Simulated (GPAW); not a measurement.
TePb:

```xyz
2
Lattice="0.0000 3.2310 3.2310 3.2310 0.0000 3.2310 3.2310 3.2310 0.0000" Properties=species:S:1:pos:R:3 pbc="T T T"
Pb    0.0000    0.0000    0.0000
Te    3.2310    3.2310    3.2310
```

| Quantity | Value |
| --- | --- |
| Program | GPAW 26.7.0 |
| Task | relaxation of cell and atoms |
| Functional | BLYP |
| Potentials or basis | PAW data sets generated in the run's folder for this functional |
| Cutoff | 600 eV |
| Basis | pw |
| k mesh | 7 × 7 × 7 |
| Occupations | fermi-dirac, width 0.05 eV |
| Spin | no spin polarisation |

At the start: pressure 5.1 GPa; volume 33.73 Å³/atom.

Where does the relaxation end?

Over 4 steps the energy falls by 60.6 meV/atom and the volume is 37.95 Å³/atom (+12.5 %); space group Fm-3m (No. 225, to 0.05 Å).

The path:
| step | energy change (eV) | largest force (eV/Å) | pressure (GPa) | volume (Å³) |
| --- | --- | --- | --- | --- |
| 1 | 0.0000 | 0.0000 | 5.06 | 67.46 |
| 2 | -0.0434 | 0.0000 | 3.89 | 69.02 |
| 3 | -0.1200 | 0.0000 | 0.42 | 75.05 |
| 4 | -0.1213 | 0.0000 | 0.05 | 75.90 |

Final structure:
```cif
data_structure
_symmetry_space_group_name_H-M 'P 1'
_symmetry_Int_Tables_number 1
_cell_length_a 4.7524
_cell_length_b 4.7524
_cell_length_c 4.7524
_cell_angle_alpha 60.000
_cell_angle_beta 60.000
_cell_angle_gamma 60.000
_cell_volume 75.90
loop_
_atom_site_label
_atom_site_type_symbol
_atom_site_fract_x
_atom_site_fract_y
_atom_site_fract_z
_atom_site_occupancy
Pb1 Pb 0.00000 0.00000 0.00000 1
Te1 Te 0.50000 0.50000 0.50000 1
```

Caveat: the real-space grid changes only in steps as the cell moves; the volume moved by +13 % from the deposited cell, more than functionals usually miss.

The BLYP cell relaxation behind this (2 atoms in its input) needed 66 s on one thread of Arm Neoverse V2. The host was shared, so the time is rough.
